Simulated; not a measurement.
Starting structure, 1 HfCl4 a cell, flat, over a bridge Ga-As site (GaAs, F-43m (No. 216), (1 1 1) face):

```yaml
crystal:
  lattice:
    - [8.02671, 0.00000, 0.00000]
    - [-4.01336, 6.95134, 0.00000]
    - [0.00000, 0.00000, 24.77501]
  atoms:
    - { symbol: As, position: [0.50000, 0.00000, 0.32291] }
    - { symbol: As, position: [0.50000, 0.50000, 0.32291] }
    - { symbol: As, position: [0.00000, 0.00000, 0.32291] }
    - { symbol: As, position: [0.00000, 0.50000, 0.32291] }
    - { symbol: Ga, position: [0.16667, 0.83333, 0.35597] }
    - { symbol: Ga, position: [0.16667, 0.33333, 0.35597] }
    - { symbol: Ga, position: [0.66667, 0.83333, 0.35597] }
    - { symbol: Ga, position: [0.66667, 0.33333, 0.35597] }
    - { symbol: As, position: [0.66667, 0.83333, 0.46503] }
    - { symbol: As, position: [0.66667, 0.33333, 0.46503] }
    - { symbol: As, position: [0.16667, 0.83333, 0.46503] }
    - { symbol: As, position: [0.16667, 0.33333, 0.46503] }
    - { symbol: Ga, position: [0.33333, 0.66667, 0.48798] }
    - { symbol: Ga, position: [0.33333, 0.16667, 0.48798] }
    - { symbol: Ga, position: [0.83333, 0.66667, 0.48798] }
    - { symbol: Ga, position: [0.83333, 0.16667, 0.48798] }
    - { symbol: Hf, position: [0.48993, 0.25808, 0.64699] }
    - { symbol: Cl, position: [0.25000, 0.25000, 0.59292] }
    - { symbol: Cl, position: [0.36073, 0.98570, 0.70105] }
    - { symbol: Cl, position: [0.61912, 0.53046, 0.70105] }
    - { symbol: Cl, position: [0.72987, 0.26617, 0.59292] }
```

Level of theory: DFT PBE+D3(BJ), scalar-relativistic, plane waves, PAW. Settings: cutoff 420 eV, Γ-centred mesh 2×2×1 on the computed 21-atom cell, Gaussian smearing of 0.05 eV; no spin polarisation. A dipole correction removes the field between periodic images along c.

Atoms 1, 2, 3, 4, 5, 6, 7, 8 (counted from 1) are held. The cell is fixed. Force threshold 0.04 eV/Å.

**Question.** Where does it end?

**Answer.** The energy falls by 0.342 eV in 13 steps, to:

```
CELL_PARAMETERS angstrom
8.02671 0.00000 0.00000
-4.01336 6.95134 0.00000
0.00000 0.00000 24.77501
ATOMIC_POSITIONS crystal
As 0.50000 0.00000 0.32291
As 0.50000 0.50000 0.32291
As 0.00000 0.00000 0.32291
As 0.00000 0.50000 0.32291
Ga 0.16667 0.83333 0.35597
Ga 0.16667 0.33333 0.35597
Ga 0.66667 0.83333 0.35597
Ga 0.66667 0.33333 0.35597
As 0.66675 0.83119 0.46461
As 0.66910 0.33610 0.46374
As 0.16628 0.83081 0.46441
As 0.16853 0.33502 0.46426
Ga 0.33432 0.66655 0.48907
Ga 0.33488 0.16626 0.48576
Ga 0.83446 0.66696 0.48965
Ga 0.83374 0.16653 0.48604
Hf 0.60514 0.21942 0.66262
Cl 0.36078 0.20582 0.60882
Cl 0.47801 0.94847 0.71662
Cl 0.73376 0.49663 0.71407
Cl 0.84802 0.22588 0.60969
```

The end is the local minimum or symmetric point that this start leads to. The slab is only 4.1 Å thick, so the energy isn't converged with thickness.

Spin–orbit coupling is left out, which can shift energies with elements as heavy as these.

Cost: 1 run of about 15 core-minutes, on Intel Xeon Platinum 8375C (Ice Lake) (shared hosts).